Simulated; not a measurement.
ZnGeAs2:

```xyz
8
Lattice="-2.8350 2.8350 5.5750 2.8350 -2.8350 5.5750 2.8350 2.8350 -5.5750" Properties=species:S:1:pos:R:3 pbc="T T T"
As    1.4175   -1.3381    4.1813
As    1.3381    1.4175    6.9688
As    1.4175    4.1731   -1.3937
As    1.4969    1.4175    1.3938
Ge    2.8350    0.0000    2.7875
Ge    0.0000    0.0000    5.5750
Zn    0.0000    2.8350    2.7875
Zn    0.0000    0.0000    0.0000
```

* Program: an electronic-structure code
* Task: relaxation of cell and atoms
* Functional: PBEsol
* Potentials or basis: built-in PAW
* Cutoff: 420 eV (not typed: the program's choice for these potentials)
* k mesh: 7 × 7 × 7
* Occupations: fermi-dirac, width 0.05 eV
* Spin: no spin polarisation

At the start: volume 22.40 Å³/atom.

Problem. Where does the relaxation end?

Solution. It ends after 4 steps and the volume is 22.35 Å³/atom (-0.2 %); space group I-42d (No. 122, to 0.05 Å).

The path:
| step | energy change (eV) | largest force (eV/Å) | volume (Å³) |
| --- | --- | --- | --- |
| 1 | 0.0000 | 0.8714 | 179.23 |
| 2 | -0.1423 | 0.1361 | 179.14 |
| 3 | -0.1498 | 0.0041 | 178.84 |
| 4 | -0.1497 | 0.0042 | 178.84 |

Final structure:
```xyz
8
Lattice="-2.8271 2.8271 5.5939 2.8271 -2.8271 5.5939 2.8271 2.8271 -5.5939" Properties=species:S:1:pos:R:3 pbc="T T T"
As    1.4135   -1.4206    4.1955
As    1.4206    1.4135    6.9924
As    1.4135    4.2477   -1.3985
As    1.4064    1.4135    1.3985
Ge    2.8271    0.0000    2.7970
Ge    0.0000    0.0000    5.5939
Zn    0.0000    2.8271    2.7970
Zn    0.0000    0.0000    0.0000
```

Caveat: the plane-wave basis is chosen anew once the cell has moved, so the energies of steps on either side of that aren't comparable; the PAW data sets come from PBE, with cores solved anew for the run's functional, which leaves a small shift of forces and pressure.

Run time: the PBEsol cell relaxation behind this (8 atoms in its input) took 64 s of wall time on 4 threads of Arm Neoverse V2, with a peak memory of 0.83 GiB. The command was `dft run input.yaml --threads 4 --pin off --max-ram 11264MiB --backend cpu --events-out ev --progress --plain --runs-dir out`. The host was shared, and the program was a development build.
